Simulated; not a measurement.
**PbI2: the cell at several levels of theory**

Aim: relax PbI2 built on the database structure prototype with PBE-D3(BJ), r2SCAN+rVV10 and PBE-D4 and see how far the functionals disagree on the cell.

Code: an electronic-structure code. PAW datasets, plane waves, zero pressure. (Simulation; spin polarisation is off.)

## (1) The structure to begin with

It is hexagonal, P6_3mc (No. 186); conventional cell a = 4.618 Å, c = 14.551 Å, 44.79 Å³ an atom. Near Pb stand 6 I at 3.26 Å; near I stand 3 Pb at 3.26 Å.

As a file:

```
CELL_PARAMETERS angstrom
4.61784 0.00000 0.00000
-2.30892 3.99917 0.00000
0.00000 0.00000 14.55123
ATOMIC_POSITIONS crystal
Pb 0.66667 0.33333 0.50010
Pb 0.33333 0.66667 0.00010
I 0.66667 0.33333 0.87135
I 0.00000 0.00000 0.12855
I 0.00000 0.00000 0.62855
I 0.33333 0.66667 0.37135
```

## (2) PBE-D3(BJ): cell and atoms

input.yaml reads:

```yaml
crystal:
  lattice:
    - [4.6178429718, 0.0, 0.0]
    - [-2.3089214859, 3.9991693243, 0.0]
    - [0.0, 0.0, 14.55122959]
  atoms:
    - { symbol: Pb, position: [0.66666667, 0.33333333, 0.50010071] }
    - { symbol: Pb, position: [0.33333333, 0.66666667, 0.00010071] }
    - { symbol: I, position: [0.66666667, 0.33333333, 0.87135195] }
    - { symbol: I, position: [0.0, 0.0, 0.12854834] }
    - { symbol: I, position: [0.0, 0.0, 0.62854834] }
    - { symbol: I, position: [0.33333333, 0.66666667, 0.37135195] }
kpoints:
  mp_grid: { grid: [6, 6, 2] }
hamiltonian:
  xc: pbe
  dispersion: d3bj
scf:
  occupations: { method: fermi_dirac, width: 0.02 }
relax:
  f_tol: 0.005
  cell: {}
```

Run with:

```bash
$ dft run input.yaml --threads 2 --pin off --max-ram 29491MiB --backend cpu --events-out ev --progress --plain --runs-dir out
```

The log of the run (excerpt; [...] marks lines left out):

```text
[...]
Pseudopotentials: kind: paw
Pseudopotential: Pb, paw, valence charge 14, recommended cutoff 420 eV (normal), Pb.paw
Pseudopotential: I, paw, valence charge 17, recommended cutoff 420 eV (normal), I.paw
Functional definition: PBE
[...]
Crystal: 6 atoms, lattice volume = 268.725 Å³
Basis set: ecut = 420 eV, 5287 PW (Γ), exchange–correlation on 64×64×200 points (8 copies of the dense FFT grid, shifted against one another)
Bands: 58, of which v1, the nominal top of the filled ones, is band 48 counted from 1 (47 counted from 0)
Symmetry: 12 space group operations
Space group: P63mc (ITA 186), of the structure as read, at distance tolerance 6.5e-5 Å
k-points: 14 of 72
[...]
SCF iter   1: F=—  HF=-53870.160139 eV  |F-HF|=—  |Δ(HF+E_count)|=         —  Δρ=6.52e-4  dr2=9.14e-4  ethr=1.77e-3  ⟨swp⟩=10.3  Hψ=3684  notcnv=0
[...]
relax step   1: F+E_penalty+E_count = -53870.15778174 eV  Δ(F+E_penalty+E_count) = +0.000e0 eV  max|allowed force component| = 2.903e-2 eV/Å  Δτ_max = 0.0000 Å  P = -0.553 GPa  Ω = 268.725 Å³  (6 SCF iters, dr2 threshold 1.00e-7 eV, accepted)
[...]
relax step   6: F+E_penalty+E_count = -53870.19762484 eV  Δ(F+E_penalty+E_count) = -8.932e-5 eV  max|allowed force component| = 1.065e-3 eV/Å  Δτ_max = 0.0004 Å  P = -0.004 GPa  Ω = 251.820 Å³  energy of the carried Pulay correction = +1.659e-3 eV  (6 SCF iters, accepted)
[...]
Fermi energy:    6.278467 eV
[...]
--- Forces (eV/Å), atoms counted from 1 ---
  atom   1  Pb    -0.00000000     0.00000000    -0.00004557
  atom   2  Pb     0.00000000     0.00000000    -0.00004557
  atom   3  I     -0.00000000    -0.00000000     0.00109895
  atom   4  I     -0.00000000     0.00000000    -0.00105328
  atom   5  I      0.00000000     0.00000000    -0.00105328
  atom   6  I     -0.00000000     0.00000000     0.00109895
[...]
--- Stress (GPa, compression-positive) ---
       -0.003204       0.000000      -0.000000
        0.000000      -0.003204      -0.000000
       -0.000000      -0.000000      -0.006805
  P = ⅓ Tr σ = -0.0044 GPa (-0.044 kbar)
--- Relaxed structure (6 steps of the walk, 6 accepted, 1 SCFs on fresh bases) ---
  F+E_penalty+E_count = -53870.19597262 eV   max|allowed force component| = 1.099e-3 eV/Å   (the final SCF, on the basis selected at the relaxed cell)
  cell:  # Å, volume = 251.8199 Å³
    - [4.554623059169909, 1.1025545469552226e-33, -2.5726272762288535e-33]
    - [-2.2773115295849546, 3.9444192739035353, -3.72995277780957e-18]
    - [-1.5055067759265423e-32, -1.3571668221248589e-17, 14.016984778996813]
  atoms:
    - { symbol: Pb, position: [0.6666666666666666, 0.33333333333333326, 0.499977378425364] }
    - { symbol: Pb, position: [0.33333333333333326, 0.6666666666666665, -2.2621574635960732e-5] }
    - { symbol: I, position: [0.6666666666666666, 0.33333333333333326, 0.8649884430143923] }
    - { symbol: I, position: [2.1836949714206787e-19, 4.367389942841347e-19, 0.1350351785602437] }
    - { symbol: I, position: [2.1836949714207037e-19, 4.367389942841388e-19, 0.6350351785602438] }
    - { symbol: I, position: [0.33333333333333326, 0.6666666666666665, 0.3649884430143922] }
```

It took 38 s on 2 threads of AMD EPYC 7R13 (Zen 3), shared host; peak memory 0.72 GiB.

The path of the relaxation:

| step | energy change (meV/atom) | largest force (eV/Å) | pressure (GPa) | volume (Å³/atom) |
| --- | --- | --- | --- | --- |
| 1 | 0.0 | 0.0290 | -0.55 | 44.788 |
| 2 | -6.0 | 0.0631 | -0.28 | 42.382 |
| 3 | -6.4 | 0.0431 | 0.22 | 41.700 |
| 4 | -6.6 | 0.0007 | 0.01 | 41.947 |
| 5 | -6.6 | 0.0030 | -0.01 | 41.975 |
| 6 | -6.6 | 0.0011 | 0.00 | 41.970 |
| 7 | -6.4 | 0.0011 | 0.00 | 41.970 |

Step 7 solves the same cell on a plane-wave basis chosen anew, so the energy can jump there without a move.

The table lists every geometry solved, with passes on a fresh basis, whose energies don't compare exactly with the rows above.

|  | before | after | change |
| --- | --- | --- | --- |
| a (Å) | 4.618 | 4.555 | -1.37 % |
| c (Å) | 14.551 | 14.017 | -3.67 % |
| volume (Å³/atom) | 44.788 | 41.970 | -6.29 % |
| shortest distance (Å) | 3.256 | 3.240 | -0.50 % |
| space group | P6_3mc | P6_3mc | same |

## (3) Relaxing with r2SCAN+rVV10

Start: the result of step 2.

input.yaml reads:

```yaml
crystal:
  lattice:
    - [4.5546230592, 0.0, 0.0]
    - [-2.2773115296, 3.9444192739, 0.0]
    - [0.0, 0.0, 14.016984779]
  atoms:
    - { symbol: Pb, position: [0.6666666667, 0.3333333333, 0.4999773784] }
    - { symbol: Pb, position: [0.3333333333, 0.6666666667, -2.26216e-05] }
    - { symbol: I, position: [0.6666666667, 0.3333333333, 0.864988443] }
    - { symbol: I, position: [0.0, 0.0, 0.1350351786] }
    - { symbol: I, position: [0.0, 0.0, 0.6350351786] }
    - { symbol: I, position: [0.3333333333, 0.6666666667, 0.364988443] }
kpoints:
  mp_grid: { grid: [6, 6, 2] }
hamiltonian:
  xc: r2scan
  dispersion: rvv10
scf:
  occupations: { method: fermi_dirac, width: 0.02 }
relax:
  f_tol: 0.005
  cell: {}
```

Run with:

```bash
$ dft run input.yaml --threads 2 --pin off --max-ram 29491MiB --backend cpu --events-out ev --progress --plain --runs-dir out
```

The log of the run:

```text
Engine: dft, x86_64-unknown-linux-gnu
Pseudopotentials: kind: paw
Pseudopotential: Pb, paw, valence charge 14, recommended cutoff 500 eV (meta_gga), Pb.paw
Pseudopotential: I, paw, valence charge 17, recommended cutoff 500 eV (meta_gga), I.paw
Functional definition: r2SCAN+rVV10
  parameter k0 = 0.174
  parameter k1 = 0.065
  parameter a1 = 4.9479
  exchange = r2scan_x(k0 = k0, k1 = k1, a1 = a1)
  correlation = r2scan_c + rvv10(11.95, 0.0093)
Crystal: 6 atoms, lattice volume = 251.820 Å³
Basis set: ecut = 500 eV, 6393 PW (Γ), exchange–correlation on 160×160×480 points (64 copies of the dense FFT grid, shifted against one another)
Bands: 58, of which v1, the nominal top of the filled ones, is band 48 counted from 1 (47 counted from 0)
Symmetry: 12 space group operations
Space group: P63mc (ITA 186), of the structure as read, at distance tolerance 6.3e-5 Å
k-points: 14 of 72
Non-local potential: Pb, projectors of the file, l = 0: 2, l = 1: 2, l = 2: 2, l = 3: 2
Non-local potential: I, projectors of the file, l = 0: 2, l = 1: 2, l = 2: 2, l = 3: 2
PAW form: soft (Blöchl's): semilocal exchange-correlation on the pseudo side does not see the compensation charge
rVV10 density: all electrons in the spheres
PAW frozen core: Pb, regenerated for the run's functional (the file was generated under x = pbe(κ = 0.804, μ = 0.2195149727645171), c = pbe(β = 0.06672455060314922))
PAW frozen core: I, regenerated for the run's functional (the file was generated under x = pbe(κ = 0.804, μ = 0.2195149727645171), c = pbe(β = 0.06672455060314922))
PAW one-centre angular grid: Pb, 590 points (default); XC on 160 Gauss nodes
PAW one-centre angular grid: I, 590 points (default); XC on 160 Gauss nodes
Initial density: superposition of atomic densities (neutral atoms: chi_scale 0, normalization atom), corrected by the library's trained network
Initial wavefunctions: pseudopotential atomic-orbital guess
Functional: x = r2scan, c = r2scan + rvv10(b = 11.95, C = 0.0093); τ floored in thin density (d = 2e-4 eV/Å³)
SCF iter   1: F=—  HF=-53943.298915 eV  |F-HF|=—  |Δ(HF+E_count)|=         —  Δρ=3.59e-3  dr2=3.06e-2  dr2_τ=4.90e-3  ethr=1.77e-3  ⟨swp⟩=10.1  Hψ=3811  notcnv=0  defer=1
preconditioner: auto → Resta (q_TF=auto, 2.323 Å⁻¹)  ε∞=2.6  [insulator: Δε(μ)=2.528 eV  Ē_g=14.065 eV  σ=0.020 eV  W_gap=1.00  n_scr=52 (ndim 8)  ℏωp=17.5 eV  f_vac=0.112  D(μ)=0.00/eV (n_scr^D=0)  ε∞_Penn≈2.6]
SCF iter   2: F=—  HF=-53943.309300 eV  |F-HF|=—  |Δ(HF+E_count)|=   1.04e-2  Δρ=1.57e-3  dr2=6.62e-3  dr2_τ=1.82e-4  ethr=3.19e-5  ⟨swp⟩=2.9  Hψ=1484  notcnv=0  defer=50
SCF iter   3: F=—  HF=-53943.309384 eV  |F-HF|=—  |Δ(HF+E_count)|=   8.39e-5  Δρ=3.62e-4  dr2=3.45e-4  dr2_τ=2.86e-5  ethr=6.89e-6  ⟨swp⟩=2.0  Hψ=1524  notcnv=0  defer=22
automatic band count: iteration 3 solves 56 bands in place of 58: the levels show a gap, and the empty bands left out lie too high to hold charge; the band table lists the bands solved (type scf.n_extra_bands for more)
SCF iter   4: F=—  HF=-53943.309460 eV  |F-HF|=—  |Δ(HF+E_count)|=   7.62e-5  Δρ=1.47e-4  dr2=6.73e-5  dr2_τ=1.52e-6  ethr=3.59e-7  ⟨swp⟩=2.1  Hψ=1437  notcnv=0  defer=22
SCF iter   5: F=—  HF=-53943.309476 eV  |F-HF|=—  |Δ(HF+E_count)|=   1.54e-5  Δρ=4.09e-5  dr2=6.08e-6  dr2_τ=2.30e-7  ethr=7.01e-8  ⟨swp⟩=3.0  Hψ=1622  notcnv=0  defer=22
SCF iter   6: F=—  HF=-53943.309478 eV  |F-HF|=—  |Δ(HF+E_count)|=   1.81e-6  Δρ=1.24e-5  dr2=4.37e-7  dr2_τ=1.87e-8  ethr=6.34e-9  ⟨swp⟩=3.0  Hψ=1503  notcnv=0  defer=22
SCF iter   7: F=-53943.309478 eV  HF=-53943.309478 eV  |F-HF|=1.81e-8  |Δ(HF+E_count)|=   3.07e-7  Δρ=3.26e-6  dr2=3.62e-8  dr2_τ=1.08e-9  ethr=1.04e-10  ⟨swp⟩=5.1  Hψ=2775  notcnv=0
SCF 1 converged in 7 iterations: F = -53943.309478 eV  dr2 = 3.62e-8
relax step   1: F+E_penalty+E_count = -53943.30947804 eV  Δ(F+E_penalty+E_count) = +0.000e0 eV  max|allowed force component| = 6.264e-2 eV/Å  Δτ_max = 0.0000 Å  P = -0.015 GPa  Ω = 251.820 Å³  (7 SCF iters, dr2 threshold 1.00e-7 eV, accepted)
Crystal: 6 atoms, lattice volume = 254.141 Å³
Basis set: ecut = 500 eV, 6441 PW (Γ), exchange–correlation on 160×160×480 points (64 copies of the dense FFT grid, shifted against one another)
rVV10 density: all electrons in the spheres
Initial density: handed on by an earlier stage of this run
Initial wavefunctions: those handed on with the density
iter 1 solved again at ethr=1.09e-6 eV; its pass at ethr=3.10e-3 eV (dr2=1.05e-3 eV) is discarded
SCF iter   1: F=—  HF=-53943.291661 eV  |F-HF|=—  |Δ(HF+E_count)|=         —  Δρ=7.52e-4  dr2=1.16e-3  dr2_τ=2.51e-2  ethr=1.09e-6  ⟨swp⟩=2.9  Hψ=4142  notcnv=0
automatic band count: iteration 1 solves 55 bands in place of 58: the levels show a gap, and the empty bands left out lie too high to hold charge; the band table lists the bands solved (type scf.n_extra_bands for more)
preconditioner: auto → Resta (q_TF=auto, 2.320 Å⁻¹)  ε∞=2.8  [insulator: Δε(μ)=2.592 eV  Ē_g=13.167 eV  σ=0.020 eV  W_gap=1.00  n_scr=52 (ndim 8)  ℏωp=17.4 eV  f_vac=0.120  D(μ)=0.00/eV (n_scr^D=0)  ε∞_Penn≈2.8]
SCF iter   2: F=—  HF=-53943.311750 eV  |F-HF|=—  |Δ(HF+E_count)|=   2.01e-2  Δρ=4.44e-4  dr2=3.39e-4  dr2_τ=1.27e-5  ethr=1.09e-6  ⟨swp⟩=3.2  Hψ=1685  notcnv=0
SCF iter   3: F=—  HF=-53943.311928 eV  |F-HF|=—  |Δ(HF+E_count)|=   1.78e-4  Δρ=2.16e-4  dr2=6.53e-5  dr2_τ=3.40e-6  ethr=3.53e-7  ⟨swp⟩=2.0  Hψ=866  notcnv=0
SCF iter   4: F=—  HF=-53943.311992 eV  |F-HF|=—  |Δ(HF+E_count)|=   6.44e-5  Δρ=2.53e-5  dr2=2.59e-6  dr2_τ=3.54e-8  ethr=6.80e-8  ⟨swp⟩=2.0  Hψ=966  notcnv=0
SCF iter   5: F=—  HF=-53943.311994 eV  |F-HF|=—  |Δ(HF+E_count)|=   1.14e-6  Δρ=1.17e-5  dr2=5.11e-7  dr2_τ=6.32e-9  ethr=2.70e-9  ⟨swp⟩=2.0  Hψ=1022  notcnv=0
SCF iter   6: F=-53943.311994 eV  HF=-53943.311994 eV  |F-HF|=4.22e-9  |Δ(HF+E_count)|=   1.88e-7  Δρ=2.05e-6  dr2=1.59e-8  dr2_τ=3.27e-10  ethr=2.55e-10  ⟨swp⟩=5.0  Hψ=2729  notcnv=0
SCF 2 converged in 6 iterations: F = -53943.311994 eV  dr2 = 1.59e-8
relax step   2: F+E_penalty+E_count = -53943.31199372 eV  Δ(F+E_penalty+E_count) = -2.516e-3 eV  max|allowed force component| = 2.151e-2 eV/Å  Δτ_max = 0.0292 Å  P = +0.074 GPa  Ω = 254.141 Å³  energy of the carried Pulay correction = -2.562e-4 eV  (6 SCF iters, dr2 threshold 2.45e-7 eV, accepted)
Crystal: 6 atoms, lattice volume = 254.211 Å³
rVV10 density: all electrons in the spheres
iter 1 solved again at ethr=2.58e-8 eV; its pass at ethr=3.10e-3 eV (dr2=2.47e-5 eV) is discarded
SCF iter   1: F=—  HF=-53943.312112 eV  |F-HF|=—  |Δ(HF+E_count)|=         —  Δρ=1.05e-4  dr2=2.59e-5  dr2_τ=3.47e-4  ethr=2.58e-8  ⟨swp⟩=4.2  Hψ=4196  notcnv=0
automatic band count: iteration 1 solves 55 bands in place of 58: the levels show a gap, and the empty bands left out lie too high to hold charge; the band table lists the bands solved (type scf.n_extra_bands for more)
preconditioner: auto → Resta (q_TF=auto, 2.320 Å⁻¹)  ε∞=2.8  [insulator: Δε(μ)=2.585 eV  Ē_g=13.163 eV  σ=0.020 eV  W_gap=1.00  n_scr=52 (ndim 8)  ℏωp=17.4 eV  f_vac=0.118  D(μ)=0.00/eV (n_scr^D=0)  ε∞_Penn≈2.8]
SCF iter   2: F=—  HF=-53943.312253 eV  |F-HF|=—  |Δ(HF+E_count)|=   1.41e-4  Δρ=5.59e-5  dr2=7.55e-6  dr2_τ=2.35e-7  ethr=2.58e-8  ⟨swp⟩=3.0  Hψ=1770  notcnv=0
SCF iter   3: F=—  HF=-53943.312255 eV  |F-HF|=—  |Δ(HF+E_count)|=   1.92e-6  Δρ=1.53e-5  dr2=8.63e-7  dr2_τ=2.07e-8  ethr=7.86e-9  ⟨swp⟩=2.0  Hψ=929  notcnv=0
SCF iter   4: F=—  HF=-53943.312256 eV  |F-HF|=—  |Δ(HF+E_count)|=   3.16e-7  Δρ=5.51e-6  dr2=8.52e-8  dr2_τ=3.45e-9  ethr=8.99e-10  ⟨swp⟩=2.1  Hψ=1052  notcnv=0
SCF iter   5: F=-53943.312256 eV  HF=-53943.312256 eV  |F-HF|=5.44e-9  |Δ(HF+E_count)|=   5.39e-8  Δρ=2.22e-6  dr2=1.25e-8  dr2_τ=2.39e-10  ethr=3.94e-11  ⟨swp⟩=4.9  Hψ=2587  notcnv=0
SCF 3 converged in 5 iterations: F = -53943.312256 eV  dr2 = 1.25e-8
relax step   3: F+E_penalty+E_count = -53943.31225574 eV  Δ(F+E_penalty+E_count) = -2.620e-4 eV  max|allowed force component| = 4.496e-3 eV/Å  Δτ_max = 0.0034 Å  P = +0.023 GPa  Ω = 254.211 Å³  energy of the carried Pulay correction = -2.639e-4 eV  (5 SCF iters, dr2 threshold 3.78e-8 eV, accepted)
Crystal: 6 atoms, lattice volume = 254.472 Å³
rVV10 density: all electrons in the spheres
iter 1 solved again at ethr=2.22e-8 eV; its pass at ethr=3.10e-3 eV (dr2=2.13e-5 eV) is discarded
SCF iter   1: F=—  HF=-53943.312155 eV  |F-HF|=—  |Δ(HF+E_count)|=         —  Δρ=4.34e-5  dr2=1.00e-5  dr2_τ=5.70e-5  ethr=2.22e-8  ⟨swp⟩=4.0  Hψ=4333  notcnv=0
automatic band count: iteration 1 solves 55 bands in place of 58: the levels show a gap, and the empty bands left out lie too high to hold charge; the band table lists the bands solved (type scf.n_extra_bands for more)
preconditioner: auto → Resta (q_TF=auto, 2.319 Å⁻¹)  ε∞=2.8  [insulator: Δε(μ)=2.590 eV  Ē_g=13.160 eV  σ=0.020 eV  W_gap=1.00  n_scr=52 (ndim 8)  ℏωp=17.4 eV  f_vac=0.119  D(μ)=0.00/eV (n_scr^D=0)  ε∞_Penn≈2.8]
SCF iter   2: F=—  HF=-53943.312284 eV  |F-HF|=—  |Δ(HF+E_count)|=   1.29e-4  Δρ=2.40e-5  dr2=2.39e-6  dr2_τ=8.01e-8  ethr=1.04e-8  ⟨swp⟩=2.4  Hψ=1200  notcnv=0
SCF iter   3: F=—  HF=-53943.312306 eV  |F-HF|=—  |Δ(HF+E_count)|=   2.15e-5  Δρ=1.39e-5  dr2=7.97e-7  dr2_τ=1.36e-8  ethr=2.49e-9  ⟨swp⟩=2.0  Hψ=822  notcnv=0
SCF iter   4: F=—  HF=-53943.312306 eV  |F-HF|=—  |Δ(HF+E_count)|=   2.19e-7  Δρ=2.87e-6  dr2=1.41e-8  dr2_τ=1.38e-9  ethr=8.30e-10  ⟨swp⟩=2.0  Hψ=1054  notcnv=0
SCF iter   5: F=-53943.312306 eV  HF=-53943.312306 eV  |F-HF|=1.50e-9  |Δ(HF+E_count)|=   1.84e-8  Δρ=1.09e-6  dr2=3.48e-9  dr2_τ=8.39e-11  ethr=7.65e-12  ⟨swp⟩=5.0  Hψ=2669  notcnv=0
SCF 4 converged in 5 iterations: F = -53943.312306 eV  dr2 = 3.48e-9
relax step   4: F+E_penalty+E_count = -53943.31230594 eV  Δ(F+E_penalty+E_count) = -5.020e-5 eV  max|allowed force component| = 2.201e-3 eV/Å  Δτ_max = 0.0002 Å  P = -0.006 GPa  Ω = 254.472 Å³  energy of the carried Pulay correction = -2.925e-4 eV  (5 SCF iters, dr2 threshold 7.35e-9 eV, accepted)
rVV10 density: all electrons in the spheres
Initial wavefunctions: pseudopotential atomic-orbital guess (no wavefunctions were taken with the density)
iter 1 solved again at ethr=5.39e-7 eV; its pass at ethr=3.10e-3 eV (dr2=5.18e-4 eV) is discarded
SCF iter   1: F=—  HF=-53943.312549 eV  |F-HF|=—  |Δ(HF+E_count)|=         —  Δρ=2.81e-5  dr2=6.24e-8  dr2_τ=1.17e-7  ethr=5.39e-7  ⟨swp⟩=3.4  Hψ=6004  notcnv=0
eigensolver tolerance schedule: the retry pair's looser diagonalisation over-reported the residual by 8298.36 of it (diagonalisation noise at an unbounded share of the residual, at the tolerance the schedule requests for it); recorded, not acted on — ethr = c·dr2/N_el stays at c = 1.0e-1
preconditioner: auto → Resta (q_TF=auto, 2.319 Å⁻¹)  ε∞=2.5  [insulator: Δε(μ)=2.588 eV  Ē_g=14.049 eV  σ=0.020 eV  W_gap=1.00  n_scr=52 (ndim 8)  ℏωp=17.4 eV  f_vac=0.119  D(μ)=0.00/eV (n_scr^D=0)  ε∞_Penn≈2.5]
SCF iter   2: F=—  HF=-53943.312602 eV  |F-HF|=—  |Δ(HF+E_count)|=   5.34e-5  Δρ=1.40e-5  dr2=1.38e-8  dr2_τ=2.38e-7  ethr=6.50e-11  ⟨swp⟩=4.0  Hψ=2197  notcnv=0
SCF iter   3: F=—  HF=-53943.312604 eV  |F-HF|=—  |Δ(HF+E_count)|=   2.45e-6  Δρ=2.68e-6  dr2=8.32e-10  dr2_τ=8.32e-9  ethr=1.44e-11  ⟨swp⟩=2.4  Hψ=1282  notcnv=0
SCF iter   4: F=-53943.312604 eV  HF=-53943.312604 eV  |F-HF|=7.28e-12  |Δ(HF+E_count)|=   8.90e-8  Δρ=2.24e-7  dr2=5.97e-11  dr2_τ=2.37e-11  ethr=1.00e-12  ⟨swp⟩=3.8  Hψ=3497  notcnv=0
SCF 5 converged in 4 iterations: F = -53943.312604 eV  dr2 = 5.97e-11
relax step   5: F+E_penalty+E_count = -53943.31260446 eV  Δ(F+E_penalty+E_count) = -2.985e-4 eV  max|allowed force component| = 2.204e-3 eV/Å  Δτ_max = 0.0000 Å  P = -0.005 GPa  Ω = 254.472 Å³  stress off target by 1.27e-2 GPa  SCF on the basis re-selected at this cell (its energy is not comparable with the rows above)  (4 SCF iters)
basis re-selected at this cell: Δ(F+E_penalty+E_count) = -2.985e-4 eV, ΔP = +0.001 GPa vs the last step (what re-selecting the basis moved, of the pressure what is left beyond the Pulay correction that the steps carried, after the strain that the cell walked since its last selection, with what the two solves' SCF thresholds leave and, on support functions, any second-order correction that the steps lacked; it is no measure of the basis error at this ecutwfc). This SCF's stress stands 1.27e-2 GPa from its target on what of the cell is left free (relax.cell.stress_tol is 5.00e-2 GPa) and its largest allowed force component is 2.20e-3 eV/Å (relax.f_tol is 5.00e-3 eV/Å): within both
SCF converged after 4 iterations
Free energy (F): -53943.312604 eV
Harris-Foulkes:  -53943.312604 eV  (|F-HF|=7.28e-12)
Internal energy: -53943.312604 eV  (E = F + TS)
E sigma→0 (E₀):  -53943.312604 eV
Fermi energy:    6.036387 eV
--- Per-component energies (eV) ---
  E_band       = -1836.828677
  E_kinetic    = 1324.409495
  E_local      = -11042.026163  (includes V_loc(G=0)·N_el)
  E_nonlocal   = 337.868968
  E_hartree    = 5359.548753
  E_xc         = -885.117876
  E_vxc        = -845.953786  (∫ρ·V_xc dr)
  E_paw        = -40214.695928  (= ΣΔE_a)
  E_vpaw       = -2383.992451  (= ΣTr[D̂ρ^β])
  E_aug_tail   = -0.000170  (compensation charges beyond the density's cutoff)
  E_vtau       = 53.767493  (kinetic-family band-sum trace: ∫τ·v_τ [+ j·A + Jᵃ·Aᵃ] dr)
  E_ewald      = -8825.522900
  E_core_change = 2.223217  (= ΣΔE_core)
  E_smearing   = -0.000000  (= −TS)
  E_closure    = 0.000000  (closes the sum)
  Σ components = -53943.312604   (vs F -53943.312604, Δ=0.00e0)
--- Forces (eV/Å), atoms counted from 1 ---
  atom   1  Pb     0.00000000     0.00000000     0.00044685
  atom   2  Pb     0.00000000    -0.00000000     0.00044685
  atom   3  I      0.00000000    -0.00000000     0.00175634
  atom   4  I      0.00000000     0.00000000    -0.00220386
  atom   5  I      0.00000000    -0.00000000    -0.00220386
  atom   6  I     -0.00000000     0.00000000     0.00175634
  max |Σ_I F_I| component: 1.34e-6 eV/Å
--- Stress (GPa, compression-positive) ---
       -0.012696       0.000000      -0.000000
       -0.000000      -0.012696       0.000000
       -0.000000       0.000000       0.009961
  P = ⅓ Tr σ = -0.0051 GPa (-0.051 kbar)
--- Relaxed structure (4 steps of the walk, 4 accepted, 1 SCFs on fresh bases) ---
  F+E_penalty+E_count = -53943.31260446 eV   max|allowed force component| = 2.204e-3 eV/Å   (the final SCF, on the basis selected at the relaxed cell)
  cell:  # Å, volume = 254.4717 Å³
    - [4.562498054888047, 0.0, 0.0]
    - [-2.2812490274440234, 3.9512392202501365, -5.012437202334135e-36]
    - [0.0, -1.781231940413862e-35, 14.115732475155413]
  atoms:
    - { symbol: Pb, position: [0.6666666666666666, 0.3333333333333333, 0.5000190121615364] }
    - { symbol: Pb, position: [0.3333333333333333, 0.6666666666666666, 1.901216153655626e-5] }
    - { symbol: I, position: [0.6666666666666666, 0.3333333333333333, 0.8668037330123674] }
    - { symbol: I, position: [1.6963825626613576e-34, 7.044269351787187e-35, 0.13317825482609608] }
    - { symbol: I, position: [3.1142607276663006e-34, 1.3554496622752963e-34, 0.6331782548260961] }
    - { symbol: I, position: [0.3333333333333333, 0.6666666666666666, 0.3668037330123673] }
```

Wall time 91 s (2 threads of AMD EPYC 7R13 (Zen 3), shared host); peak memory 1.5 GiB.

The path of the relaxation:

| step | energy change (meV/atom) | largest force (eV/Å) | pressure (GPa) | volume (Å³/atom) |
| --- | --- | --- | --- | --- |
| 1 | 0.0 | 0.0626 | -0.01 | 41.970 |
| 2 | -0.4 | 0.0215 | 0.07 | 42.357 |
| 3 | -0.5 | 0.0045 | 0.02 | 42.368 |
| 4 | -0.5 | 0.0022 | -0.01 | 42.412 |
| 5 | -0.5 | 0.0022 | -0.01 | 42.412 |

The table lists every geometry solved, with passes on a fresh basis, whose energies don't compare exactly with the rows above.

|  | before | after | change |
| --- | --- | --- | --- |
| a (Å) | 4.555 | 4.562 | +0.17 % |
| c (Å) | 14.017 | 14.116 | +0.70 % |
| volume (Å³/atom) | 41.970 | 42.412 | +1.05 % |
| shortest distance (Å) | 3.240 | 3.236 | -0.11 % |
| space group | P6_3mc | P6_3mc | same |

(Continued in part 2 of 2.)
